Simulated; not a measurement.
## CsCaF3: the gap under strain

CsCaF3, Pm-3m, a = 4.579 Å. The structure is a Materials Project entry; whether it is the stable form wasn't checked. The program: PBE, PAW, 420 eV, Γ-centred 6×6×6 mesh on 5 atoms, Gaussian smearing 0.02 eV; no spin polarisation. Series: equal strain along all axes, cell held, atoms fixed by symmetry; x is the strain in per cent. The gap is sought over the whole zone. Symmetry holds the atoms on their sites, so the polar shifts and tilts of such a perovskite can't set in.

| x (%) | gap y (eV) |
| --- | --- |
| -6.0 | 8.143 |
| -4.0 | ? |
| -2.0 | 7.326 |
| 0.0 | 6.930 |
| 2.0 | 6.572 |
| 4.0 | 6.246 |
| 6.0 | 5.949 |

Q: Fit y = E0 + c1 x + c2 x² to the other rows, give the deformation potential for this strain, and predict the missing gap.

A: Least squares on the rows shown. y = 6.9336 − 0.18356 x + 0.0031131 x². The deformation potential is 100 c1 = -18.36 eV per unit strain of each axis, or a third of that, -6.12 eV, as the usual dE_g/d ln V. At x = -4.0 the fit asked for gives 7.718 eV. The run gave 7.725 eV, so the fit is 0.007 eV too low, within twice the rms miss on the fitted rows (0.007 eV). Note that this run shares the points of its band edges only with the row at -6.0 %; in the others an edge lies at another point of the zone, so the fit mostly follows another valley.

Spin-orbit coupling is left out, which matters for the bands of heavy elements. Semilocal functionals give gaps under the measured ones; changes of the gap mostly carry over better.

Cost: 14 of the runs behind this (inputs of 5 atoms) took 2 to 6.5 s of wall time each (median 4.1 s), on one thread of AMD EPYC 7R43 (Zen 3) or Intel Xeon Platinum 8375C (Ice Lake). Launch command: `dft run input.yaml --threads 1 --pin off --max-ram 2560MiB --backend cpu --events-out ev --progress --plain --runs-dir out`. The hosts were shared, so the times are rough. The program was a development build.
